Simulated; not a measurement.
A relaxation of cell and atoms of a 16-atom cell of ZnS (P6_3mc) from a materials database with the program, at the level PBE. The input holds the cell as the database lists it.

The input:
```yaml
crystal:
  lattice:
    - [3.8083864859, 0.0, 0.0]
    - [-1.9041932429, 3.2981594442, 0.0]
    - [0.0, 0.0, 24.89095901]
  atoms:
    - { symbol: Zn, position: [0.33333333, 0.66666667, 0.74991292] }
    - { symbol: Zn, position: [0.33333333, 0.66666667, 0.12478582] }
    - { symbol: Zn, position: [0.0, 0.0, 4.287e-05] }
    - { symbol: Zn, position: [0.66666667, 0.33333333, 0.87532473] }
    - { symbol: Zn, position: [0.66666667, 0.33333333, 0.24991292] }
    - { symbol: Zn, position: [0.33333333, 0.66666667, 0.37532473] }
    - { symbol: Zn, position: [0.0, 0.0, 0.50004287] }
    - { symbol: Zn, position: [0.66666667, 0.33333333, 0.62478582] }
    - { symbol: S, position: [0.0, 0.0, 0.59371274] }
    - { symbol: S, position: [0.66666667, 0.33333333, 0.96898812] }
    - { symbol: S, position: [0.33333333, 0.66666667, 0.21850247] }
    - { symbol: S, position: [0.66666667, 0.33333333, 0.34392833] }
    - { symbol: S, position: [0.33333333, 0.66666667, 0.84392833] }
    - { symbol: S, position: [0.33333333, 0.66666667, 0.46898812] }
    - { symbol: S, position: [0.66666667, 0.33333333, 0.71850247] }
    - { symbol: S, position: [0.0, 0.0, 0.09371274] }
kpoints:
  mp_grid: { grid: [12, 12, 2] }
hamiltonian:
  xc: pbe
scf:
  occupations: { method: fermi_dirac, width: 0.02 }
relax:
  f_tol: 0.005
  cell: {}
```

Wall time 21 s on 1 × NVIDIA H100 80GB HBM3 with 2 threads of AMD EPYC 7R13 Processor (Zen 3), with other jobs on the host, load about 1.0 per core; peak host memory 1.2 GiB.

Main lines of the log:
```
Functional definition: PBE
Crystal: 16 atoms, lattice volume = 312.647 Å³
Basis set: ecut = 420 eV, 6107 PW (Γ)
Bands: 88, of which v1, the nominal top of the filled ones, is band 72 counted from 1 (71 counted from 0)
Symmetry: 12 space group operations
Space group: P63mc (ITA 186)
k-points: 38 of 288
SCF 1 converged in 8 iterations: F = -33781.792916 eV  dr2 = 1.02e-8
relax step 1: F+E_penalty+E_count = -33781.79291627 eV  max|allowed force component| = 1.887e-2 eV/Å  Δτ_max = 0.0000 Å  P = +2.353 GPa  Ω = 312.647 Å³
SCF 2 converged in 6 iterations: F = -33781.850718 eV  dr2 = 6.51e-8
relax step 2: F+E_penalty+E_count = -33781.85071829 eV  max|allowed force component| = 1.049e-2 eV/Å  Δτ_max = 0.0035 Å  P = +0.916 GPa  Ω = 318.575 Å³
SCF 3 converged in 5 iterations: F = -33781.860736 eV  dr2 = 9.40e-7
relax step 3: F+E_penalty+E_count = -33781.86073616 eV  max|allowed force component| = 2.062e-3 eV/Å  Δτ_max = 0.0018 Å  P = +0.046 GPa  Ω = 322.473 Å³
SCF 4 converged in 8 iterations: F = -33781.864834 eV  dr2 = 7.33e-11
relax step 4: F+E_penalty+E_count = -33781.86483398 eV  max|allowed force component| = 2.038e-3 eV/Å  Δτ_max = 0.0000 Å  P = +0.046 GPa  Ω = 322.473 Å³  (SCF on a basis re-selected at this cell)
Free energy (F): -33781.864834 eV
Fermi energy:    6.544874 eV
--- Per-component energies (eV) ---
  E_band       = 11.355491
  E_kinetic    = 1902.532486
  E_local      = -16445.251938
  E_nonlocal   = 5143.338317
  E_hartree    = 6873.153580
  E_xc         = -1872.939568
  E_vxc        = -1113.389439
  E_paw        = -19430.097966
  E_vpaw       = -3222.177920
  E_ewald      = -9952.596921
--- Forces (eV/Å), atoms counted from 1 ---
  atom   1  Zn      0.00000      0.00000      0.00204
  atom   2  Zn      0.00000      0.00000      0.00025
  atom   3  Zn      0.00000      0.00000    -0.00063
  atom   4  Zn      0.00000      0.00000    -0.00091
  atom   5  Zn      0.00000      0.00000      0.00204
  atom   6  Zn      0.00000      0.00000    -0.00091
  atom   7  Zn      0.00000      0.00000    -0.00063
  atom   8  Zn      0.00000      0.00000      0.00025
  atom   9  S       0.00000      0.00000      0.00053
  atom  10  S       0.00000      0.00000      0.00006
  atom  11  S       0.00000      0.00000    -0.00042
  atom  12  S       0.00000      0.00000    -0.00092
  atom  13  S       0.00000      0.00000    -0.00092
  atom  14  S       0.00000      0.00000      0.00006
  atom  15  S       0.00000      0.00000    -0.00042
  atom  16  S       0.00000      0.00000      0.00053
--- Stress (GPa, compression-positive) ---
        0.045909       0.000000       0.000000
        0.000000       0.045909       0.000000
        0.000000       0.000000       0.045832
  P = ⅓ Tr σ = 0.0459 GPa (0.459 kbar)
--- Relaxed structure (3 steps of the walk, 3 accepted, 1 SCFs on fresh bases) ---
  F+E_penalty+E_count = -33781.86483398 eV   max|allowed force component| = 2.038e-3 eV/Å
  cell:  # Å, volume = 322.4735 Å³
    - [3.847267, 0.000000, 0.000000]
    - [-1.923633, 3.331831, 0.000000]
    - [0.000000, 0.000000, 25.156994]
  atoms:
    - { symbol: Zn, position: [0.333333, 0.666667, 0.750028] }
    - { symbol: Zn, position: [0.333333, 0.666667, 0.124945] }
    - { symbol: Zn, position: [0.000000, 0.000000, 0.000037] }
    - { symbol: Zn, position: [0.666667, 0.333333, 0.875148] }
    - { symbol: Zn, position: [0.666667, 0.333333, 0.250028] }
    - { symbol: Zn, position: [0.333333, 0.666667, 0.375148] }
    - { symbol: Zn, position: [0.000000, 0.000000, 0.500037] }
    - { symbol: Zn, position: [0.666667, 0.333333, 0.624945] }
    - { symbol: S, position: [0.000000, 0.000000, 0.593721] }
    - { symbol: S, position: [0.666667, 0.333333, 0.968807] }
    - { symbol: S, position: [0.333333, 0.666667, 0.218625] }
    - { symbol: S, position: [0.666667, 0.333333, 0.343887] }
    - { symbol: S, position: [0.333333, 0.666667, 0.843887] }
    - { symbol: S, position: [0.333333, 0.666667, 0.468807] }
    - { symbol: S, position: [0.666667, 0.333333, 0.718625] }
    - { symbol: S, position: [0.000000, 0.000000, 0.093721] }
```

In 3 steps the volume changed by +3.1 %; between the first SCF and the last, each on a basis chosen for its cell, the energy fell by 4.5 meV an atom. At the end: the symmetry is P6_3mc (No. 186, hexagonal); conventional cell a = 3.847 Å, c = 25.157 Å, 20.15 Å³ an atom. Zn has 4 S at 2.36 Å; S has 4 Zn at 2.36 Å.

The values are computed, spin-unpolarised, and not measurements.
